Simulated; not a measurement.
**AlAs under changes of volume**

One of the cells (22.813 Å³/atom); the others are scaled copies at fixed shape and fractional positions:

```
As Al
1.0
     4.00239    0.00000    0.00000
    -2.00120    3.46617    0.00000
     0.00000    0.00000    6.57780
As Al
2 2
Direct
  0.66667 0.33333 0.87532
  0.33333 0.66667 0.37532
  0.66667 0.33333 0.50068
  0.33333 0.66667 0.00068
```

Measurements of this composition are mostly on another form, of space group No. 216.

- Program: an electronic-structure code
- Functional: LDA
- Potentials or basis: built-in PAW
- Cutoff: 420 eV (not typed: the program's choice for these potentials)
- k mesh: 8 × 8 × 4
- Occupations: fermi-dirac, width 0.05 eV
- Spin: no spin polarisation

```tsv
volume (Å³/atom)	energy over the lowest point (meV/atom)	pressure (GPa)	gap on the mesh (eV)	largest force (eV/Å)
21.445	8.03	3.2	1.62	0.017
21.901	1.60	1.4	1.63	0.012
22.357	0.00	-0.2	1.65	0.008
22.813	2.74	-1.7	1.66	0.004
23.270	9.37	-3.0	1.60	0.000
23.726	?	?	?	?
24.182	32.76	-5.2	1.37	0.007
```

Question: What does the run at 23.726 Å³/atom give?

Answer: Energy over the lowest point 19.50 meV/atom; pressure -4.1 GPa; gap on the mesh 1.51 eV; largest force 0.004 eV/Å.

Worked out: A Birch-Murnaghan fit of order 3 (a polynomial in V^(-2/3)) to the other rows has its minimum at 22.29 Å³/atom with B0 = V·E''(V) = 76 GPa and B' = 4.3 at fixed shape and positions, which overstates the stiffness. It gives 19.50 meV/atom at 23.726 Å³/atom, against the run's 19.50, and -dE/dV = -4.1 GPa, against -4.1. A parabola through the other rows of the gap, of slope -5.43 eV per unit of ln V there, gives 1.50 eV, against the run's 1.51.

Energies are extrapolated to zero smearing.

Caveats: the PAW data sets come from PBE, with cores solved anew for the run's functional, which leaves a small shift of forces and pressure.

A mesh can miss the band edges. Spin-orbit coupling on As is left out.

Cost: 7 timed runs behind this (LDA single point; inputs of 4 atoms) took 2.5 to 4.3 s of wall time each (median 3.1 s), on one thread of Intel Xeon at 2.3 GHz. Launch command: `dft run input.yaml --threads 1 --pin off --max-ram 3584MiB --backend cpu --events-out ev --progress --plain --runs-dir out`. The hosts were shared, and the program was a development build.
